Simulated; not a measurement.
# N: N-14 nuclear quadrupole resonance

Cell: a computed structure from the Materials Project (it need not be an observed phase).

Space group R-3c:H (No. 167); a = 9.8617, c = 13.2075 Å, γ = 120.00°.

```
site  Wyckoff  site symmetry       x       y       z
  N1      36f              1  0.1180  0.7198  0.4406
  N4      12c             3.  0.0000  0.0000  0.9581
```

One atom of each set is listed; the run and its k-mesh use a cell of 16 atoms with edges of 7.20, 7.20, 7.20 Å.

All values are calculated (DFT, PBE, plane waves and PAW, scalar-relativistic, 420 eV cutoff, Γ-centred 5×5×5 k-points, Fermi–Dirac smearing 0.05 eV), not measured.

N-14: I = 1, Q = 20.44 mb (year-2017 value). Static lattice, zero field.

Q: At which frequencies do the N-14 NQR lines lie?

A: For I = 1 the lines are ν± = (3/4)|C_Q|(1 ± η/3) and ν₀ = |C_Q|η/2.

```csv
site,atoms,V_zz (10²¹ V/m²),C_Q (MHz),η,line frequencies (MHz)
N1,12,-10.87,-5.37,0.00,"0.00855, 4.02, 4.03"
N4,4,-10.84,-5.36,0.00,4.02
```

An axis of threefold or higher order runs through N4, so V_zz lies along it and η is zero. The structure holds N–N bonds (1.11 Å). At N1 V_zz points along its bond to N (within 1°).

The largest force is 0.6 eV/Å, so the atoms aren't at the calculated equilibrium and relaxing them would move these values.

The run behind this (16 atoms in its input) took 30 s (wall time) on one thread of Arm Neoverse V1. The command was `dft run input.yaml --threads 1 --pin off --max-ram 2560MiB --backend cpu --events-out ev --progress --plain --runs-dir out`. The host was shared with other jobs. The program was a development build.
